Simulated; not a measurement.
Wanted: the native input for a run.

- Task: relaxation of cell and atoms
- Functional: r2SCAN
- Dispersion: D3(BJ)
- Potentials or basis: all-electron LAPW, inner shells corrected to Dirac's equation
- Basis error allowed: 0.001 eV/atom
- k mesh: 11 × 11 × 11
- Occupations: fermi-dirac, width 0.1 eV
- Spin: no spin polarisation
- Hubbard terms: Ta d U = 2 eV
- Start of the occupations: auto
- Double counting: fll
- Hubbard projectors: ortho-atomic

Ta:

```
Ta
1.0
    -1.65128    1.65128    1.65128
     1.65128   -1.65128    1.65128
     1.65128    1.65128   -1.65128
Ta
1
Cartesian
  0.0000 0.0000 0.0000
```

One way to write it, as run:

input.yaml

```yaml
crystal:
  lattice:
    - [-1.65128, 1.65128, 1.65128]
    - [1.65128, -1.65128, 1.65128]
    - [1.65128, 1.65128, -1.65128]
  atoms:
    - { symbol: Ta, position: [0.0, 0.0, 0.0] }
kpoints:
  mp_grid: { grid: [11, 11, 11] }
scf:
  occupations: { method: fermi_dirac, width: 0.1 }
hamiltonian:
  xc: r2scan
  dispersion: d3bj
  pseudopotentials:
    kind: all_electron
    lapw: { basis_error: 0.001 }
    dirac_shells: { Ta: ["4p", "4d"] }
  hubbard:
    sites: [{ species: Ta, l: d, u_eff: 2 }]
    double_counting: fll
    projectors: ortho-atomic
output:
  forces: true
  stress: true
relax:
  f_tol: 0.02
  max_steps: 60
  cell: {}
```

Potentials or basis: all-electron LAPW, inner shells corrected to Dirac's equation.

Run with:

```sh
$ dft run input.yaml --threads 1 --pin off --max-ram 2560MiB --backend cpu --events-out ev --progress --plain --runs-dir out
```

Results of the run:

The relaxed volume is 17.92 Å³/atom, the relaxed cell is a = 2.855 Å, b = 2.855 Å, c = 2.855 Å, α = 109.47°, β = 109.47°, γ = 109.47° and the space group after relaxing (to 0.05 Å) is Im-3m (No. 229). The energy gained by relaxing is 0.3 meV/atom and the ionic steps are 3. The pressure after relaxing is 0.0 GPa.

Caveat: U is the effective U less J, on atomic orbitals that reach past the spheres; the U is typed as a test and isn't derived for this compound; the dispersion damping was fitted for another functional or another form of the correction.

It took 28 s on 1 thread of Intel(R) Xeon(R) Platinum 8375C CPU @ 2.90GHz (Ice Lake), with other jobs on the host, peak memory 0.38 GiB.
